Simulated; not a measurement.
**From barrier to diffusion: H in AlP**

All numbers below come from DFT PBEsol, scalar-relativistic, plane waves, PAW. (420 eV cutoff, 2×2×2 k-mesh, Gaussian smearing of 0.02 eV, no spin polarisation)

Host crystal, relaxed:

```xyz
4
Lattice="3.8617 0.0000 0.0000 -1.9308 3.3443 0.0000 0.0000 0.0000 6.3396" Properties=species:S:1:pos:R:3 pbc="T T T"
Al    0.0000    2.2295    0.0006
Al    1.9308    1.1148    3.1704
P     0.0000    2.2295    2.3768
P     1.9308    1.1148    5.5466
```

In a supercell of 32 host sites with charge +1, interstitial H hops to an equivalent place, moving 3.84 Å. Climbing-image nudged elastic band at fixed cell; the order of the saddle wasn't checked, and the small cell leaves errors of about a tenth of an eV. Zero-point motion and tunnelling, which matter for H, are left out.

```tsv
image	path (Å)	E − E(0) (eV)
0	0.00	0.000
1	1.29	0.159
2	2.57	0.533
3	3.87	0.155
4	5.16	0.000
```

Problem. What are the barriers forward and back, and what attempt frequency does the shape suggest?

Solution. Forward 0.53 eV, back 0.53 eV, the ends being level. For a sinusoidal profile E_b sin²(πx/l), with the H atom alone moving, ν = (1/l)√(E_b/2m) = 1.3×10¹³ s⁻¹, within an order of magnitude of the customary 10¹³ s⁻¹; a true prefactor needs the vibrations at the minimum and at the saddle.

Problem. With ν = 10¹³ s⁻¹, give the forward jump rate along this one path, the wait 1/k for that jump, the diffusivity D ≈ l²k and the distance √(Dt) covered in an hour at 300, 600 and 1000 K, taking the host as solid throughout.

Solution. k = ν exp(−E_b/k_BT):
```
T (K) k (1/s) wait (s) D (cm²/s)  √(Dt) in 1 h (nm)
  300   1.1×10⁴   8.9×10⁻⁵  1.7×10⁻¹¹               2442
  600   3.4×10⁸   3.0×10⁻⁹   4.9×10⁻⁷            4.2×10⁵
 1000  2.1×10¹⁰  4.8×10⁻¹¹   3.0×10⁻⁵            3.3×10⁶
```

D = l²k holds for six equivalent jumps in three dimensions (z l²k/6) and is a scale otherwise. Long-range transport needs a connected net of such jumps, and traps slow it. D is that of an interstitial already there. An error of 0.1 eV in the barrier changes k by a factor of 48 at 300 K and 3.2 at 1000 K.

Cost: 1 run of about 16 core-minutes, on Arm Neoverse V1 (shared hosts).